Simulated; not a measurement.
## TaRu: convergence with smearing width

Input of the first run (smearing width 0.3 eV); the others differ in this setting and in those tied to it:

input.yaml

```yaml
crystal:
  lattice:
    - [3.053, 0.0, 0.0]
    - [0.0, 3.053, 0.0]
    - [0.0, 0.0, 3.389]
  atoms:
    - { symbol: Ta, position: [0.5, 0.5, 0.5] }
    - { symbol: Ru, position: [0.0, 0.0, 0.0] }
kpoints:
  mp_grid: { grid: [9, 9, 8] }
scf:
  occupations: { method: fermi_dirac, width: 0.3 }
hamiltonian:
  xc: pbe
  pseudopotentials: { kind: all_electron, lapw: { basis_error: 0.001 } }
output:
  forces: true
  stress: true
  eigenvalues: true
```

Potentials or basis: all-electron LAPW, scalar-relativistic.

Run with:

```bash
$ dft run input.yaml --threads 1 --pin off --max-ram 3072MiB --backend cpu --events-out ev --progress --plain --runs-dir out
```

Hardware: 1 thread of Intel(R) Xeon(R) Processor @ 2.50GHz (Skylake/Cascade Lake), on a shared host.

Q: The values tried are 0.3 eV, 0.2 eV, 0.15 eV, 0.1 eV, 0.05 eV, 0.025 eV, 0.01 eV, loosest first. From which on does the energy stay within 1 meV/atom of the tightest run that finished?

A: From 0.05 eV on.

| smearing width | energy less the tightest run, at zero smearing (meV/atom) | pressure (GPa) | SCF cycles | CPU time (s) | peak memory (GiB) |
| --- | --- | --- | --- | --- | --- |
| 0.3 eV | -10.87 | 4.56 | 13 | 76 | 0.5 |
| 0.2 eV | -6.79 | 3.84 | 13 | 81 | 0.5 |
| 0.15 eV | -4.67 | 3.60 | 13 | 78 | 0.49 |
| 0.1 eV | -2.46 | 3.45 | 12 | 76 | 0.49 |
| 0.05 eV | -0.42 | 3.37 | 12 | 70 | 0.49 |
| 0.025 eV | 0.01 | 3.37 | 12 | 73 | 0.49 |
| 0.01 eV | 0.00 | 3.36 | 12 | 75 | 0.49 |

Against the tightest run, the pressure stays within 0.1 GPa from 0.1 eV on. Narrower smearing needs a denser k mesh, so at a fixed mesh the narrowest width isn't the most accurate. The tightest run that finished is the yardstick and may itself not be fully converged.

Spin-orbit coupling is left out, which matters for the levels of Ta.
